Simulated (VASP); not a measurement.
# Ni3Sn in VASP: convergence with k mesh

Input of the first run (k mesh 2 × 2 × 2); the others differ in this setting and in those tied to it:

The input INCAR:

```
SYSTEM = Ni3Sn
ALGO     = Fast           ! electronic algorithm
EDIFF    = 1E-7           ! SCF threshold, eV
ENCUT    = 520            ! plane-wave cutoff, eV
GGA      = PE             ! functional
ISIF     = 2              ! what is computed and relaxed
ISMEAR   = 1              ! smearing method
ISPIN    = 2              ! spin polarisation
LASPH    = .True.         ! aspherical terms in the spheres
LCHARG   = .False.        ! write CHGCAR
LMAXMIX  = 4              ! l up to which the mixer works
LORBIT   = 11             ! projections on sites
LREAL    = .False.        ! projectors in reciprocal space
LWAVE    = .False.        ! write WAVECAR
MAGMOM   = 0 1 1 1        ! initial moments
NBANDS   = 34             ! bands
NELM     = 100            ! most SCF steps
PREC     = Accurate       ! precision mode
SIGMA    = 0.1            ! smearing width, eV
```

KPOINTS

```
k-points
0
Gamma
  2 2 2
  0 0 0
```

POSCAR

```
Ni3Sn
1.0
    0.0000000000      2.9900000000      2.9900000000
    2.9900000000      0.0000000000      2.9900000000
    2.9900000000      2.9900000000      0.0000000000
Sn Ni
1 3
Direct
    0.0000000000      0.0000000000      0.0000000000
    0.7500000000      0.7500000000      0.7500000000
    0.2500000000      0.2500000000      0.2500000000
    0.5000000000      0.5000000000      0.5000000000
```

Potentials or basis: VASP PAW PBE potentials, release 64 (Sn_d, Ni).

Launch:

```console
$ cat potpaw_PBE.64/Sn_d/POTCAR potpaw_PBE.64/Ni/POTCAR > POTCAR
$ mpirun -np 1 vasp_std > vasp.out
```

Hardware: 1 thread of Intel(R) Xeon(R) Platinum 8488C (Sapphire Rapids), on a shared host.

Question: The values tried are 2 × 2 × 2, 3 × 3 × 3, 4 × 4 × 4, 5 × 5 × 5, 6 × 6 × 6, 7 × 7 × 7, 9 × 9 × 9, 11 × 11 × 11, 13 × 13 × 13, loosest first. From which on does the pressure stay within 0.1 GPa of the tightest run that finished?

Answer: From 7 × 7 × 7 on.

```tsv
k mesh	energy less the tightest run, at zero smearing (meV/atom)	pressure (GPa)	largest site moment (μB)	SCF cycles	CPU time (s)	peak memory (GiB)
2 × 2 × 2	-42.95	-5.08	0.66	19	22	0.19
3 × 3 × 3	43.94	-2.32	0.00	27	31	0.19
4 × 4 × 4	-3.58	-3.26	0.00	22	40	0.2
5 × 5 × 5	7.07	-3.26	0.00	21	40	0.2
6 × 6 × 6	4.73	-3.14	0.00	19	66	0.22
7 × 7 × 7	-2.61	-3.32	0.00	18	71	0.23
9 × 9 × 9	-1.30	-3.23	0.00	18	130	0.25
11 × 11 × 11	0.33	-3.23	0.00	17	200	0.3
13 × 13 × 13	0.00	-3.25	0.00	17	260	0.35
```

Against the tightest run, the energy stays within 1 meV/atom from 11 × 11 × 11 on; the largest site moment stays within 0.02 μB from 3 × 3 × 3 on. Meshes of other sizes hit other points, so gaps and Fermi surfaces needn't settle smoothly. The tightest run that finished is the yardstick and may itself not be fully converged.
